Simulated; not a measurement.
Write the native input for the program that does the following.

```yaml
Task: single point
Functional: LDA
Potentials_or_basis: all-electron LAPW, scalar-relativistic
Cutoff: 250 eV (chosen from the basis error)
Basis_error_allowed: 0.001 eV/atom
k_mesh: 9 × 9 × 9
Occupations: gaussian, width 0.05 eV
Spin: no spin polarisation
```

The system is SiRu.

```
Ru Si
1.0
     2.91612    0.00000    0.00000
     0.00000    2.91612    0.00000
     0.00000    0.00000    2.91612
Ru Si
1 1
Direct
  0.00000 0.00000 0.00000
  0.50000 0.50000 0.50000
```

The cell comes from a database or a generator and needn't be the stable form of this composition.

These files were run (other wordings do the same):

input.yaml

```yaml
crystal:
  lattice:
    - [2.91612407, 0.0, 0.0]
    - [0.0, 2.91612407, 0.0]
    - [0.0, 0.0, 2.91612407]
  atoms:
    - { symbol: Ru, position: [0.0, 0.0, 0.0] }
    - { symbol: Si, position: [0.5, 0.5, 0.5] }
kpoints:
  mp_grid: { grid: [9, 9, 9] }
scf:
  occupations: { method: gaussian, width: 0.05 }
hamiltonian:
  xc: lda
  pseudopotentials: { kind: all_electron, lapw: { basis_error: 0.001 } }
output:
  forces: true
  stress: true
  eigenvalues: true
```

Potentials or basis: all-electron LAPW, scalar-relativistic.

Run with:

```sh
$ dft run input.yaml --threads 1 --pin off --max-ram 3072MiB --backend cpu --events-out ev --progress --plain --runs-dir out
```

Results of the run:

| Quantity | Value |
| --- | --- |
| Pressure | -6.1 GPa |
| Band gap on the k mesh | none (metal or under the smearing width) |

It took 2.9 s on 1 thread of AMD EPYC 9R45 96-Core Processor (Zen 5), with other jobs on the host, peak memory 0.31 GiB.
